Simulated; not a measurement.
The cell is the one relaxed in the Materials Project (mp-2314), not relaxed further here; entries there can be hypothetical.

An input for LiPb: DFT, r2SCAN, all-electron LAPW, scalar-relativistic.

Command: `dft run input.yaml --threads 1 --pin off --max-ram 2048MiB --backend cpu --events-out ev --progress --plain --runs-dir out` The run took 25 s on 1 thread of Arm Neoverse V2, with other jobs on the host, peak memory 0.46 GiB.

```yaml
crystal:
  lattice:
    - [3.52626099, 0.0, 0.0]
    - [0.0, 3.52626099, 0.0]
    - [0.0, 0.0, 3.52626099]
  atoms:
    - { symbol: Li, position: [0.0, 0.0, 0.0] }
    - { symbol: Pb, position: [0.5, 0.5, 0.5] }
kpoints:
  mp_grid: { grid: [12, 12, 12] }
  band_path:
    path:
      - [0.0, 0.0, 0.0]
      - [0.0, 0.5, 0.0]
      - [0.5, 0.5, 0.0]
      - [0.0, 0.0, 0.0]
      - [0.5, 0.5, 0.5]
      - [0.0, 0.5, 0.0]
      - [0.5, 0.5, 0.5]
      - [0.5, 0.5, 0.0]
    npoints: 14
scf:
  occupations: { method: fermi_dirac, width: 0.05 }
hamiltonian:
  xc: r2scan
  pseudopotentials: { kind: all_electron, lapw: { basis_error: 0.00025 } }
output:
  forces: true
  stress: true
  eigenvalues: true
  fatbands: true
  populations: true
  dos: { projected: true, de: 0.2, e_range: [-14, 8] }
```

Set-up and iterations as logged by the program (the results part is left out, to be predicted):

```
Li: projections on atomic orbitals take those of the free atom 1s2 2s1, of charge +0.00 (hamiltonian.pseudopotentials.projection_atoms)
Pb: projections on atomic orbitals take those of the free atom 1s2 2s2 2p6 3s2 3p6 3d10 4s2 4p6 4d10 4f14 5s2 5p6 5d10 6s2 6p2, of charge +0.00 (hamiltonian.pseudopotentials.projection_atoms)
LAPW: plane waves up to 6.807 Å⁻¹, error target 2.5e-4 eV per atom; small_component_spin mean_spin; Li in spheres of 1.291 Å, 3 of its electrons in bands, Dirac shells []; Pb in spheres of 1.763 Å, 36 of its electrons in bands, Dirac shells []
Engine: dft
Pseudopotentials: kind: all_electron
Pseudopotential: Li, LAPW, valence charge 3, Koelling and Harmon's equation, gaussian nucleus
Pseudopotential: Pb, LAPW, valence charge 36, Koelling and Harmon's equation, gaussian nucleus
Functional definition: r2SCAN
  parameter k0 = 0.174
  parameter k1 = 0.065
  parameter a1 = 4.9479
  exchange = r2scan_x(k0 = k0, k1 = k1, a1 = a1)
  correlation = r2scan_c
Crystal: 2 atoms, lattice volume = 43.847 Å³
Basis set: ecut = 176.54537066868951 eV, 251 PW (Γ), exchange–correlation at level 3
Bands: 24, of which v1, the nominal top of the filled ones, is band 20 counted from 1 (19 counted from 0)
Symmetry: 48 space group operations
Space group: Pm-3m (ITA 221), of the structure as read, at distance tolerance 3.5e-5 Å
k-points: 84 of 1728
Non-local potential: Li, projectors of the file, none
Non-local potential: Pb, projectors of the file, none
Initial density: superposition of atomic densities (chi_scale 0.1, normalization cell, long waves kept (reshape's long-wave potential 0.00 eV rms))
Initial wavefunctions: plane waves of lowest kinetic energy (no species holds an atomic orbital)
Functional: x = r2scan, c = r2scan; τ floored in thin density (d = 2e-4 eV/Å³)
iter 1 solved again at ethr=8.97e-6 eV; its pass at ethr=1.00e-1 eV (dr2=3.50e-3 eV) is discarded
SCF iter   1: F=—  HF=-568340.044114 eV  |F-HF|=—  |Δ(HF+E_count)|=         —  Δρ=3.20e-3  dr2=3.51e-3  dr2_τ=7.62e-1  ethr=8.97e-6  ⟨swp⟩=4.0  Hψ=13942  notcnv=0
SCF iter   2: F=—  HF=-568340.037714 eV  |F-HF|=—  |Δ(HF+E_count)|=   6.40e-3  Δρ=2.61e-3  dr2=5.11e-3  dr2_τ=3.61e-3  ethr=8.97e-6  ⟨swp⟩=3.0  Hψ=6416  notcnv=0
SCF iter   3: F=—  HF=-568340.045391 eV  |F-HF|=—  |Δ(HF+E_count)|=   7.68e-3  Δρ=2.23e-3  dr2=4.36e-3  dr2_τ=1.91e-2  ethr=8.97e-6  ⟨swp⟩=2.9  Hψ=6008  notcnv=0
SCF iter   4: F=—  HF=-568340.051070 eV  |F-HF|=—  |Δ(HF+E_count)|=         —  Δρ=1.55e-3  dr2=2.53e-3  dr2_τ=3.77e-3  ethr=8.97e-6  ⟨swp⟩=3.0  Hψ=6368  notcnv=0
the basis was enlarged: its passes take 2.3 MiB over the memory plan, 1 of 1 planned eigensolver slots
SCF iter   5: F=—  HF=-568340.051995 eV  |F-HF|=—  |Δ(HF+E_count)|=   9.24e-4  Δρ=7.17e-4  dr2=6.16e-4  dr2_τ=2.35e-3  ethr=6.48e-6  ⟨swp⟩=2.9  Hψ=5997  notcnv=0
iter 6 solved again at ethr=7.75e-8 eV; its pass at ethr=1.58e-6 eV (dr2=3.02e-5 eV) is discarded
SCF iter   6: F=—  HF=-568340.052001 eV  |F-HF|=—  |Δ(HF+E_count)|=   6.24e-6  Δρ=2.03e-4  dr2=3.02e-5  dr2_τ=3.63e-5  ethr=7.75e-8  ⟨swp⟩=2.0  Hψ=10132  notcnv=0
SCF iter   7: F=—  HF=-568340.052002 eV  |F-HF|=—  |Δ(HF+E_count)|=   1.37e-6  Δρ=9.52e-5  dr2=6.17e-6  dr2_τ=7.42e-7  ethr=7.75e-8  ⟨swp⟩=2.0  Hψ=5852  notcnv=0
SCF iter   8: F=—  HF=-568340.052005 eV  |F-HF|=—  |Δ(HF+E_count)|=   2.47e-6  Δρ=1.28e-5  dr2=9.71e-8  dr2_τ=1.63e-6  ethr=1.58e-8  ⟨swp⟩=3.0  Hψ=6048  notcnv=0
SCF iter   9: F=-568340.052005 eV  HF=-568340.052005 eV  |F-HF|=9.90e-9  |Δ(HF+E_count)|=   6.10e-8  Δρ=4.35e-6  dr2=8.38e-9  dr2_τ=6.46e-8  ethr=2.49e-10  ⟨swp⟩=2.9  Hψ=6011  notcnv=0
```

Question: What pressure will this run report?

Answer: 0.59 GPa (positive in compression).

Question: Is there a band gap?

Answer: none: with an odd electron count and no spin polarisation the bands can't all be full, a metal in this set-up (spin order or a larger cell could open a gap).
